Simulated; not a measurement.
# TaS2 (P6_3/mmc): single point with PBE0

Aim: the single point of TaS2 with PBE0.

All numbers are computed with an electronic-structure code; they aren't measurements. Logs are shortened: lines on timing, memory, paths and dates and some standing lists are left out, and cuts for length are marked.

## 1. The crystal as given

It takes space group P6_3/mmc (No. 194, hexagonal). Conventional cell: a = 3.339 Å, b = 3.339 Å, c = 12.551 Å, α = 90.00°, β = 90.00°, γ = 120.00°. Around Ta (site symmetry -6m2) lie 6 S at 2.47 Å. S (site symmetry 3m) has 3 Ta at 2.47 Å as nearest neighbours.

The cell is a database's computed one.

## 2. Single point, PBE0

File input.yaml:

```yaml
crystal:
  lattice:
    - [3.3385202152, 0.0, 0.0]
    - [-1.6692601076, 2.8912433174, 0.0]
    - [0.0, 0.0, 12.55107349]
  atoms:
    - { symbol: Ta, position: [0.0, 0.0, 0.75] }
    - { symbol: Ta, position: [0.0, 0.0, 0.25] }
    - { symbol: S, position: [0.3333333333, 0.6666666667, 0.37346722] }
    - { symbol: S, position: [0.6666666667, 0.3333333333, 0.87346722] }
    - { symbol: S, position: [0.6666666667, 0.3333333333, 0.62653278] }
    - { symbol: S, position: [0.3333333333, 0.6666666667, 0.12653278] }
hamiltonian:
  xc: pbe0
  pseudopotentials: { kind: paw }
kpoints:
  mp_grid: { grid: [5, 5, 2] }
scf:
  occupations: { method: fermi_dirac, width: 0.05 }
output:
  forces: true
  stress: true
  eigenvalues: true
```

Potentials or basis: built-in PAW.

The run is started by

```bash
$ dft run input.yaml --threads 2 --pin off --max-ram 5632MiB --backend cpu --events-out ev --progress --plain --runs-dir out
```

Log:

```text
Warning: output.stress: scf.convergence.dr2_threshold = 1e-7 eV (the SCF's general default) is looser than the 6e-10 eV advised for a printed stress (1e-10 eV for each atom of the cell: 6). What an SCF threshold leaves in a stress goes as its square root, and in the free energy as the threshold itself, and one threshold admits the most on a small cell: of the crystals measured, under no hybrid functional and no lock of the moments, on runs that ended without the residual-converged pass, on stresses that held no estimate of that error, the worst erred by over 100 MPa in a component at 1e-7 eV an atom and by under 5 at 1e-10. Set scf.convergence.dr2_threshold to 6e-10 eV or tighter. The threshold is an SCF's pass mark: one that does not reach it within its budget of iterations ends unconverged, or closes short of it on a stop that the run arms, and scf.convergence.dr2_threshold's page says what that costs each kind of run
Warning: output.stress: scf.exx.energy_threshold = 1e-6 eV is looser than the 6e-8 eV advised for a stress under a hybrid functional (1e-8 eV for each atom of the cell: 6). Every SCF of the exchange loop can meet its threshold on dr2 while the loop round them stops early: no threshold on dr2 bounds what that leaves in the stress. Set scf.exx.energy_threshold to 6e-8 eV or tighter. The threshold is the loop's pass mark: a loop that does not reach it within its budget of cycles ends unconverged, and scf.exx.energy_threshold's page has the law
Warning: RAYON_NUM_THREADS=2 ignored (pool sized by the plan → 2); use --threads N
Engine: dft, aarch64-unknown-linux-gnu
Pseudopotentials: kind: paw
Pseudopotential: Ta, paw, valence charge 13, recommended cutoff 420 eV (normal), Ta.paw
Pseudopotential: S, paw, valence charge 6, recommended cutoff 420 eV (normal), S.paw
Functional definition: PBE0
  parameter a = 0.25
  parameter kappa = 0.804
  parameter beta = 0.06672455060314922
  exchange = (1 - a)*pbe_x(kappa = kappa, mu = beta*pi^2/3) + a*exact_x
  correlation = pbe_c(beta = beta)
Crystal: 6 atoms, lattice volume = 121.149 Å³
Basis set: ecut = 420 eV, 2393 PW (Γ), exchange–correlation on 48×48×180 points (8 copies of the dense FFT grid, shifted against one another)
Bands: 31, of which v1, the nominal top of the filled ones, is band 25 counted from 1 (24 counted from 0)
Symmetry: 24 space group operations
Space group: P63/mmc (ITA 194), of the structure as read, at distance tolerance 4.9e-5 Å
k-points: 10 of 50
Non-local potential: Ta, projectors of the file, l = 0: 3, l = 1: 2, l = 2: 2, l = 3: 1
Non-local potential: S, projectors of the file, l = 0: 2, l = 1: 2, l = 2: 2
PAW form: soft (Blöchl's): semilocal exchange-correlation on the pseudo side does not see the compensation charge
PAW frozen core: Ta, regenerated for the run's functional, and the local potential with it (the file was generated under x = pbe(κ = 0.804, μ = 0.2195149727645171), c = pbe(β = 0.06672455060314922))
PAW frozen core: S, regenerated for the run's functional, and the local potential with it (the file was generated under x = pbe(κ = 0.804, μ = 0.2195149727645171), c = pbe(β = 0.06672455060314922))
PAW one-centre angular grid: Ta, 590 points (default); XC on 64 Gauss nodes
PAW one-centre angular grid: S, 110 points (default); XC on 64 Gauss nodes
Initial density: superposition of atomic densities (neutral atoms: chi_scale 0, normalization atom), corrected by the library's trained network
Initial wavefunctions: pseudopotential atomic-orbital guess
Functional: x = pbe(κ = 0.804, μ = 0.2195149727645171), c = pbe(β = 0.06672455060314922), warm-up for x = 0.75 pbe(κ = 0.804, μ = 0.2195149727645171) + 0.25 exact, c = pbe(β = 0.06672455060314922)
SCF iter   1: F=—  HF=-23479.152563 eV  |F-HF|=—  |Δ(HF+E_count)|=         —  Δρ=5.11e-3  dr2=3.72e-2  ethr=1.77e-3  ⟨swp⟩=6.8  Hψ=1322  notcnv=0
preconditioner: auto → none  [insulator: Δε(μ)=0.306 eV  Ē_g=8.253 eV  σ=0.050 eV  W_gap=0.81  n_scr=26 (ndim 8)  ℏωp=19.7 eV  f_vac=0.022  D(μ)=1.61/eV (n_scr^D=6)]
SCF iter   2: F=—  HF=-23479.157978 eV  |F-HF|=—  |Δ(HF+E_count)|=   5.42e-3  Δρ=3.79e-3  dr2=5.19e-2  ethr=7.44e-5  ⟨swp⟩=5.2  Hψ=991  notcnv=0
SCF iter   3: F=—  HF=-23479.151734 eV  |F-HF|=—  |Δ(HF+E_count)|=   6.24e-3  Δρ=1.69e-3  dr2=7.81e-3  ethr=7.44e-5  ⟨swp⟩=4.6  Hψ=839  notcnv=0
iter 4 solved again at ethr=1.18e-6 eV; its pass at ethr=1.56e-5 eV (dr2=5.92e-4 eV) is discarded
SCF iter   4: F=—  HF=-23479.151796 eV  |F-HF|=—  |Δ(HF+E_count)|=   6.21e-5  Δρ=7.61e-4  dr2=5.07e-4  ethr=1.18e-6  ⟨swp⟩=3.2  Hψ=1238  notcnv=0
eigensolver tolerance schedule: the retry pair's looser diagonalisation over-reported the residual by 0.17 of it (diagonalisation noise at 0.18 of the residual, at the tolerance the schedule requests for it); recorded, not acted on — ethr = c·dr2/N_el stays at c = 1.0e-1
SCF iter   5: F=—  HF=-23479.152328 eV  |F-HF|=—  |Δ(HF+E_count)|=   5.32e-4  Δρ=1.82e-4  dr2=1.29e-5  ethr=1.01e-6  ⟨swp⟩=4.0  Hψ=727  notcnv=0
SCF iter   6: F=—  HF=-23479.152369 eV  |F-HF|=—  |Δ(HF+E_count)|=   4.11e-5  Δρ=2.33e-5  dr2=7.54e-7  ethr=2.57e-8  ⟨swp⟩=3.4  Hψ=751  notcnv=0
SCF iter   7: F=—  HF=-23479.152370 eV  |F-HF|=—  |Δ(HF+E_count)|=   5.23e-7  Δρ=3.83e-6  dr2=1.13e-8  ethr=1.51e-9  ⟨swp⟩=3.1  Hψ=693  notcnv=0
SCF iter   8: F=-23479.152370 eV  HF=-23479.152370 eV  |F-HF|=5.24e-10  |Δ(HF+E_count)|=   1.88e-8  Δρ=7.36e-7  dr2=9.65e-10  ethr=2.27e-11  ⟨swp⟩=4.8  Hψ=852  notcnv=0
SCF 1 converged in 8 iterations: F = -23479.152370 eV  dr2 = 9.65e-10
Initial density: handed on by an earlier stage of this run
Initial wavefunctions: those handed on with the density
Functional: x = 0.75 pbe(κ = 0.804, μ = 0.2195149727645171) + 0.25 exact, c = pbe(β = 0.06672455060314922)
Frozen-core exchange: fock
iter 1 solved again at ethr=1.83e-4 eV; its pass at ethr=1.00e-1 eV (dr2=9.14e-2 eV) is discarded
SCF iter   1: F=—  HF=-23478.502592 eV  |F-HF|=—  |Δ(HF+E_count)|=         —  Δρ=6.80e-3  dr2=1.28e-1  ethr=1.83e-4  ⟨swp⟩=4.5  Hψ=1459  notcnv=0
preconditioner: auto → none  [insulator: Δε(μ)=0.784 eV  Ē_g=10.425 eV  σ=0.050 eV  W_gap=0.74  n_scr=26 (ndim 8)  ℏωp=19.7 eV  f_vac=0.024  D(μ)=1.26/eV (n_scr^D=4)]
SCF iter   2: F=—  HF=-23478.489111 eV  |F-HF|=—  |Δ(HF+E_count)|=   1.35e-2  Δρ=4.99e-3  dr2=1.12e-1  ethr=1.83e-4  ⟨swp⟩=4.0  Hψ=929  notcnv=0
SCF iter   3: F=—  HF=-23478.465015 eV  |F-HF|=—  |Δ(HF+E_count)|=   2.41e-2  Δρ=1.67e-3  dr2=5.61e-3  ethr=1.83e-4  ⟨swp⟩=3.5  Hψ=802  notcnv=0
SCF iter   4: F=—  HF=-23478.463987 eV  |F-HF|=—  |Δ(HF+E_count)|=   1.03e-3  Δρ=4.18e-4  dr2=2.77e-3  ethr=5.57e-6  ⟨swp⟩=3.0  Hψ=683  notcnv=0
SCF iter   5: F=—  HF=-23478.485738 eV  |F-HF|=—  |Δ(HF+E_count)|=   2.18e-2  Δρ=1.00e-3  dr2=2.05e-3  ethr=2.18e-7  ⟨swp⟩=5.5  Hψ=1108  notcnv=0
SCF iter   6: F=—  HF=-23478.485181 eV  |F-HF|=—  |Δ(HF+E_count)|=   5.57e-4  Δρ=2.37e-4  dr2=1.39e-4  ethr=2.18e-7  ⟨swp⟩=4.0  Hψ=918  notcnv=0
SCF iter   7: F=—  HF=-23478.485172 eV  |F-HF|=—  |Δ(HF+E_count)|=   9.30e-6  Δρ=3.68e-5  dr2=1.07e-4  ethr=5.96e-8  ⟨swp⟩=2.1  Hψ=611  notcnv=0
SCF iter   8: F=—  HF=-23478.486067 eV  |F-HF|=—  |Δ(HF+E_count)|=   8.95e-4  Δρ=1.77e-4  dr2=5.72e-5  ethr=1.54e-9  ⟨swp⟩=6.2  Hψ=1386  notcnv=0
SCF iter   9: F=-23478.486051 eV  HF=-23478.486051 eV  |F-HF|=1.39e-7  |Δ(HF+E_count)|=   1.57e-5  Δρ=9.33e-6  dr2=5.57e-6  ethr=1.54e-9  ⟨swp⟩=5.0  Hψ=1019  notcnv=0
SCF 2 stopped early in 9 iterations: F = -23478.486051 eV  dr2 = 5.57e-6
  Residual-converged pass: ⟨swp⟩=3.0  Hψ=731  notcnv=0  max |occ|·‖R‖ = 6.7e-6 eV (tolerance 6.7e-6 eV)  dr2=5.57e-6  dr2_onsite=5.05e-9  max |Δocc| = 2.1e-11
hybrid outer 1: dexx = +2.692e-2 eV, tail = 3.36e-5 eV
Frozen-core exchange: fock
SCF iter   1: F=—  HF=-23478.485893 eV  |F-HF|=—  |Δ(HF+E_count)|=         —  Δρ=6.02e-5  dr2=8.38e-6  ethr=3.36e-7  ⟨swp⟩=4.6  Hψ=803  notcnv=0
preconditioner: auto → none  [insulator: Δε(μ)=0.728 eV  Ē_g=10.317 eV  σ=0.050 eV  W_gap=0.69  n_scr=26 (ndim 8)  ℏωp=19.7 eV  f_vac=0.024  D(μ)=1.13/eV (n_scr^D=4)]
SCF iter   2: F=—  HF=-23478.485892 eV  |F-HF|=—  |Δ(HF+E_count)|=   9.97e-7  Δρ=2.01e-5  dr2=6.01e-6  ethr=4.99e-9  ⟨swp⟩=3.1  Hψ=783  notcnv=0
SCF iter   3: F=—  HF=-23478.485997 eV  |F-HF|=—  |Δ(HF+E_count)|=   1.05e-4  Δρ=1.63e-5  dr2=7.89e-7  ethr=3.17e-10  ⟨swp⟩=5.0  Hψ=1015  notcnv=0
SCF iter   4: F=—  HF=-23478.485997 eV  |F-HF|=—  |Δ(HF+E_count)|=   1.78e-7  Δρ=2.06e-6  dr2=8.05e-8  ethr=3.17e-10  ⟨swp⟩=4.0  Hψ=789  notcnv=0
SCF iter   5: F=—  HF=-23478.485997 eV  |F-HF|=—  |Δ(HF+E_count)|=   6.45e-7  Δρ=3.52e-6  dr2=1.91e-8  ethr=3.54e-12  ⟨swp⟩=5.5  Hψ=1197  notcnv=0
SCF iter   6: F=—  HF=-23478.485997 eV  |F-HF|=—  |Δ(HF+E_count)|=   5.24e-9  Δρ=2.05e-7  dr2=3.55e-9  ethr=3.54e-12  ⟨swp⟩=4.0  Hψ=882  notcnv=0
Mixer restart at iter 6: flushing history
SCF iter   7: F=—  HF=-23478.485997 eV  |F-HF|=—  |Δ(HF+E_count)|=   2.92e-8  Δρ=9.38e-7  dr2=1.19e-9  ethr=1.48e-12 (applied; sched 1.00e-12)  ⟨swp⟩=5.3  Hψ=965  notcnv=0
SCF iter   8: F=-23478.485997 eV  HF=-23478.485997 eV  |F-HF|=1.08e-9  |Δ(HF+E_count)|=   2.21e-9  Δρ=5.71e-7  dr2=1.21e-9  ethr=1.28e-12 (applied; sched 1.00e-12)  ⟨swp⟩=4.4  Hψ=871  notcnv=0
SCF 3 converged in 8 iterations: F = -23478.485997 eV  dr2 = 1.21e-9
  Residual-converged pass: ⟨swp⟩=3.0  Hψ=688  notcnv=0  max |occ|·‖R‖ = 2.6e-7 eV (tolerance 2.7e-7 eV)  dr2=1.21e-9  dr2_onsite=1.52e-11  max |Δocc| = 1.9e-14
hybrid outer 2: dexx = +3.225e-6 eV, tail = 1.46e-8 eV, Δε = 4.32e-3 eV (about 9.12e-5 eV left of the loop's levels), ΔF = 4.96e-3 eV/Å (tail 4.13e-4)
hybrid SCF converged: 2 outer / 17 inner (+8 warm-up), last move |dexx| = 3.23e-6 eV, tail = 1.46e-8 eV
Stability not checked: this state was not tested for a lower state beside it, because the functional holds exact exchange (a hybrid, or Hartree-Fock), whose exchange loop this test does not read (fock_operator; see scf.lower_state_search)
Free energy (F): -23478.485998 eV
Frozen-core exchange: fock
Harris-Foulkes:  -23478.485998 eV  (|F-HF|=1.08e-9)
Internal energy: -23478.477023 eV  (E = F + TS)
E sigma→0 (E₀):  -23478.481511 eV
Entropy (-TS):   -0.008974 eV (-1.496 meV/atom)
Fermi energy:    9.212718 eV
--- Per-component energies (eV) ---
  E_band       = -515.526998
  E_kinetic    = 1154.343896
  E_local      = -3092.213583  (includes V_loc(G=0)·N_el)
  E_nonlocal   = 145.485643
  E_hartree    = 1189.256815
  E_xc         = -636.259740
  E_vxc        = -586.113831  (∫ρ·V_xc dr)
  E_exx        = -137.522357  (= α·E_x^exact, valence–valence)
  E_paw        = -19243.577267  (= ΣΔE_a)
  E_vpaw       = -240.496490  (= ΣTr[D̂ρ^β])
  E_aug_tail   = 0.000295  (compensation charges beyond the density's cutoff)
  E_ewald      = -2850.905669
  E_core_change = -7.085057  (= ΣΔE_core)
  E_smearing   = -0.008974  (= −TS)
  E_closure    = 0.000000  (closes the sum)
  Σ components = -23478.485998   (vs F -23478.485998, Δ=0.00e0)
--- Forces (eV/Å), atoms counted from 1 ---
  atom   1  Ta     0.00000000    -0.00000000     0.00000000
  atom   2  Ta     0.00000000     0.00000000     0.00000000
  atom   3  S      0.00000000     0.00000000    -0.22630024
  atom   4  S      0.00000000    -0.00000000    -0.22630024
  atom   5  S      0.00000000    -0.00000000     0.22630024
  atom   6  S      0.00000000     0.00000000     0.22630024
  max |Σ_I F_I| component: 6.01e-17 eV/Å
--- Stress (GPa, compression-positive) ---
       -1.737925       0.000000       0.000000
        0.000000      -1.737925       0.000000
        0.000000       0.000000      -0.841089
  P = ⅓ Tr σ = -1.4390 GPa (-14.390 kbar)
--- Band table (eV; the first three rows and the last of 10) ---
  k-point 0: bands = ["-63.4396", "-63.4395", "-28.5766", "-28.5765", "-28.4072", "-28.4072", "-28.4072", "-28.4072", "-7.5844", "-7.4005", "-5.9112", "-5.5625", "1.4034", "2.4132", "5.3399", "5.3399", "5.3659", "5.3659", "5.5056", "6.6313", "6.6313", "6.6571", "6.6571", "7.6086", "10.2708", "11.2863", "12.8777", "12.8777", "13.0242", "13.0242", "13.1294"]
  k-point 1: bands = ["-63.4396", "-63.4396", "-28.5765", "-28.5765", "-28.4072", "-28.4072", "-28.4072", "-28.4072", "-7.5002", "-7.5002", "-5.7315", "-5.7315", "1.8407", "1.8407", "5.3528", "5.3528", "5.3528", "5.3528", "6.4949", "6.4949", "6.6444", "6.6444", "6.6444", "6.6444", "10.9193", "10.9193", "12.9308", "12.9308", "12.9308", "12.9308", "13.1880"]
  k-point 2: bands = ["-63.4337", "-63.4337", "-28.5543", "-28.5542", "-28.5362", "-28.5361", "-28.4378", "-28.4377", "-7.0057", "-6.8295", "-5.7182", "-5.4293", "2.0715", "3.0229", "3.8964", "3.9880", "4.5709", "5.2314", "5.8013", "5.8188", "5.8621", "5.8919", "6.4151", "7.4921", "9.5217", "9.8031", "12.4762", "12.7980", "12.9877", "13.0169", "13.3925"]
  k-point 9: bands = ["-63.4212", "-63.4212", "-28.7306", "-28.7306", "-28.5712", "-28.5712", "-28.5057", "-28.5057", "-5.4425", "-5.4425", "-5.1388", "-5.1388", "2.2588", "2.2588", "2.7615", "2.7615", "3.9282", "3.9282", "4.8857", "4.8857", "4.9185", "4.9185", "6.2654", "6.2654", "9.4511", "9.4511", "12.6797", "12.6797", "14.0501", "14.0501", "14.6053"]
```

It took 33 s on 2 threads of Arm Neoverse V1, shared host; peak memory 1.5 GiB.

What came out:

| Quantity | Value |
| --- | --- |
| Free energy | -23478.4860 eV |
| Pressure | -1.4 GPa |
| Largest force | 0.226 eV/Å |
| Band gap on the k mesh | none (metal or under the smearing width) |

Forces on the atoms (eV/Å):
```
Ta   0.000  0.000  0.000
Ta   0.000  0.000  0.000
S    0.000  0.000 -0.226
S    0.000  0.000 -0.226
S    0.000  0.000  0.226
S    0.000  0.000  0.226
```

Levels at points of the mesh, in eV from the Fermi level:
| k point | band 20 | band 21 | band 22 | band 23 | band 24 | band 25 | band 26 | band 27 | band 28 | band 29 |
| --- | --- | --- | --- | --- | --- | --- | --- | --- | --- | --- |
| (0.00, 0.00, 0.00) | -2.58 | -2.58 | -2.56 | -2.56 | -1.60 | 1.06 | 2.07 | 3.66 | 3.66 | 3.81 |
| (0.00, 0.00, -0.50) | -2.72 | -2.57 | -2.57 | -2.57 | -2.57 | 1.71 | 1.71 | 3.72 | 3.72 | 3.72 |

Caveat: the k mesh is coarse (spacing up to 0.43 Å⁻¹), so the values aren't converged, least of all with exact exchange; this functional lacks dispersion, which binds the layers, so the pressure and a relaxed spacing across them are unreliable; the PAW data sets come from PBE, with cores solved anew for the run's functional, which leaves a small shift of forces and pressure; the thresholds are loose for stress. The run has no spin-orbit coupling, so splittings on Ta are missing.
